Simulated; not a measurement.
The system is YCrO4.

```
Y Cr O
1.0
    -3.55600    3.55600    3.12550
     3.55600   -3.55600    3.12550
     3.55600    3.55600   -3.12550
Y Cr O
2 2 8
Cartesian
  0.0000 3.5560 1.5628
  0.0000 0.0000 0.0000
  3.5560 0.0000 1.5628
  0.0000 0.0000 3.1255
  1.2944 0.0000 4.1757
  3.5560 1.2944 2.6129
  2.2616 3.5560 1.0502
  3.5560 -1.2944 2.6129
  4.8504 0.0000 0.5126
  3.5560 2.2616 -1.0502
  2.2616 0.0000 0.5126
  0.0000 1.2944 2.0753
```

A run of the program on this cell left the log below. Logs are shortened: lines on timing, memory, paths and dates and some standing lists are left out, and cuts for length are marked.

```text
Warning: RAYON_NUM_THREADS=4 ignored (pool sized by the plan → 4); use --threads N
Engine: dft, aarch64-unknown-linux-gnu
Pseudopotentials: kind: paw
Pseudopotential: Y, paw, valence charge 11, recommended cutoff 420 eV (normal), Y.paw
Pseudopotential: Cr, paw, valence charge 14, recommended cutoff 420 eV (normal), Cr.paw
Pseudopotential: O, paw, valence charge 6, recommended cutoff 420 eV (normal), O.paw
Functional definition: PBE
  parameter kappa = 0.804
  parameter beta = 0.06672455060314922
  exchange = pbe_x(kappa = kappa, mu = beta*pi^2/3)
  correlation = pbe_c(beta = beta)
Crystal: 12 atoms, lattice volume = 158.089 Å³
Basis set: ecut = 420 eV, 3079 PW (Γ), exchange–correlation on 80×80×80 points (8 copies of the dense FFT grid, shifted against one another)
[... 69 lines left out ...]
  atom   2  Y      0.00000000     0.00000000    -0.00000000
  atom   3  Cr     0.00000000     0.00000000     0.00000000
  atom   4  Cr    -0.00000000     0.00000000     0.00000000
  atom   5  O      1.11711914     0.00000000     1.04644452
  atom   6  O      0.00000000     1.11710707     1.04643884
  atom   7  O     -1.11711914     0.00000000     1.04644452
  atom   8  O      0.00000000    -1.11710707     1.04643884
  atom   9  O      1.11710707    -0.00000000    -1.04643884
  atom  10  O     -0.00000000    -1.11711914    -1.04644452
  atom  11  O     -1.11710707     0.00000000    -1.04643884
  atom  12  O     -0.00000000     1.11711914    -1.04644452
  max |Σ_I F_I| component: 4.44e-16 eV/Å
--- Stress (GPa, compression-positive) ---
        5.991649       0.000000       0.000000
        0.000000       5.991649       0.000000
        0.000000       0.000000       7.166559
  P = ⅓ Tr σ = 6.3833 GPa (63.833 kbar)
--- Band table (eV; the first three rows and the last of 60) ---
  k-point 0 ↑: bands = ["-65.0979", "-64.1994", "-36.6068", "-36.4978", "-36.4978", "-35.7241", "-35.7241", "-35.5714", "-33.5266", "-33.5023", "-13.9511", "-13.9511", "-13.8287", "-13.6811", "-13.5656", "-13.5656", "-10.6750", "-10.0541", "-9.6504", "-9.6504", "-9.6446", "-9.3805", "-9.3121", "-9.3121", "1.9665", "2.4418", "2.4510", "2.5718", "2.7314", "2.7314", "3.1429", "3.3392", "3.3392", "3.3862", "3.3862", "3.5104", "3.6504", "4.1308", "4.1606", "4.6193", "4.9847", "4.9847", "5.7567", "5.7567", "5.8363", "5.8964", "5.8964", "6.2858", "8.5626", "9.0011", "9.8556", "10.1104", "10.2131", "11.2108", "11.2884", "11.2884", "11.7945", "11.7945", "12.8468", "13.3835", "13.5300", "13.5300", "13.6300"]
  k-point 1 ↑: bands = ["-65.0979", "-64.1994", "-36.6068", "-36.4978", "-36.4978", "-35.7241", "-35.7241", "-35.5714", "-33.5251", "-33.5039", "-13.9691", "-13.9324", "-13.7742", "-13.7453", "-13.6020", "-13.5348", "-10.5800", "-10.0366", "-9.7560", "-9.6776", "-9.5019", "-9.4836", "-9.3931", "-9.2474", "2.0134", "2.4362", "2.4632", "2.5243", "2.6927", "2.8522", "3.0195", "3.1651", "3.2862", "3.4420", "3.4599", "3.6249", "3.8652", "4.0842", "4.2276", "4.7385", "4.9522", "5.0458", "5.6357", "5.6431", "5.8024", "5.8345", "5.8679", "6.2250", "8.6861", "8.9877", "9.8923", "10.1505", "10.1740", "11.1418", "11.1441", "11.2139", "11.5521", "11.7030", "13.1254", "13.3786", "13.5675", "13.5888", "13.6031"]
  k-point 2 ↑: bands = ["-65.0979", "-64.1994", "-36.6068", "-36.4978", "-36.4978", "-35.7241", "-35.7241", "-35.5714", "-33.5209", "-33.5080", "-13.9702", "-13.8778", "-13.8459", "-13.6906", "-13.6730", "-13.5283", "-10.3335", "-9.9951", "-9.7913", "-9.7455", "-9.6247", "-9.6057", "-9.3597", "-9.2155", "2.1425", "2.4170", "2.4848", "2.4914", "2.6237", "2.7631", "3.0042", "3.1232", "3.1370", "3.6171", "3.6406", "3.8678", "3.9139", "4.0880", "4.3716", "4.8129", "4.9642", "5.2061", "5.4479", "5.4483", "5.6039", "5.7055", "5.8764", "6.0643", "8.9044", "9.0277", "9.9075", "10.1187", "10.2908", "10.8708", "10.9448", "11.0967", "11.1456", "11.4715", "13.3410", "13.4733", "13.5938", "13.7401", "14.0267"]
  k-point 29 ↓: bands = ["-65.0979", "-64.1994", "-36.6068", "-36.4978", "-36.4978", "-35.7241", "-35.7241", "-35.5714", "-33.5169", "-33.5119", "-13.9737", "-13.9737", "-13.7619", "-13.7611", "-13.5482", "-13.5482", "-10.3624", "-10.3343", "-9.6094", "-9.6094", "-9.5456", "-9.5063", "-9.3524", "-9.3524", "2.2104", "2.4155", "2.5268", "2.5268", "2.5522", "2.5737", "3.3679", "3.3679", "3.5821", "3.7526", "3.7526", "3.8855", "3.8947", "3.9143", "4.1044", "4.1906", "5.2210", "5.2210", "5.2782", "5.2970", "5.4568", "5.4568", "5.6909", "5.6909", "8.9413", "9.3766", "10.1087", "10.1152", "10.4774", "10.8306", "11.0966", "11.0966", "11.7606", "11.7606", "13.2332", "13.2429", "13.7295", "13.7348", "13.9839"]
```

Question: What input gives this log?

Answer: Single point with PBE, collinear spin, random start. The files as run (others can give the same):

input.yaml
```yaml
crystal:
  lattice:
    - [-3.556, 3.556, 3.1255]
    - [3.556, -3.556, 3.1255]
    - [3.556, 3.556, -3.1255]
  atoms:
    - { symbol: "Y", position: [0.75, 0.25, 0.5] }
    - { symbol: "Y", position: [0.0, 0.0, 0.0] }
    - { symbol: Cr, position: [0.25, 0.75, 0.5], spin: -0.57 }
    - { symbol: Cr, position: [0.5, 0.5, 0.0], spin: 2.88 }
    - { symbol: O, position: [0.668, 0.85, 0.182] }
    - { symbol: O, position: [0.6, 0.918, 0.682] }
    - { symbol: O, position: [0.668, 0.486, 0.818] }
    - { symbol: O, position: [0.236, 0.918, 0.318] }
    - { symbol: O, position: [0.082, 0.764, 0.682] }
    - { symbol: O, position: [0.15, 0.332, 0.818] }
    - { symbol: O, position: [0.082, 0.4, 0.318] }
    - { symbol: O, position: [0.514, 0.332, 0.182] }
hamiltonian:
  xc: pbe
  pseudopotentials: { kind: paw }
magnetization:
  spin_polarized: true
kpoints:
  mp_grid: { grid: [6, 6, 6] }
scf:
  occupations: { method: fermi_dirac, width: 0.05 }
output:
  forces: true
  stress: true
  eigenvalues: true
```

Potentials or basis: built-in PAW.
The run is started by
```sh
$ dft run input.yaml --threads 4 --pin off --max-ram 11264MiB --backend cpu --events-out ev --progress --plain --runs-dir out
```

Caveat: the magnetic or orbital state may not be the lowest; the pressure holds a Pulay correction of +0.6 GPa for the finite cutoff; semilocal functionals often make such compounds metallic where correlation or magnetic order opens a gap, which also shifts bond lengths; forces of over 1 eV/Å show positions far from the minimum, so gaps and moduli don't describe the material at rest.

Timing: the PBE single point behind this (12 atoms in its input) took 34 s of wall time on 4 threads of Arm Neoverse V1, with a peak memory of 0.79 GiB. The host was shared, so the time is rough. The program was a development build.
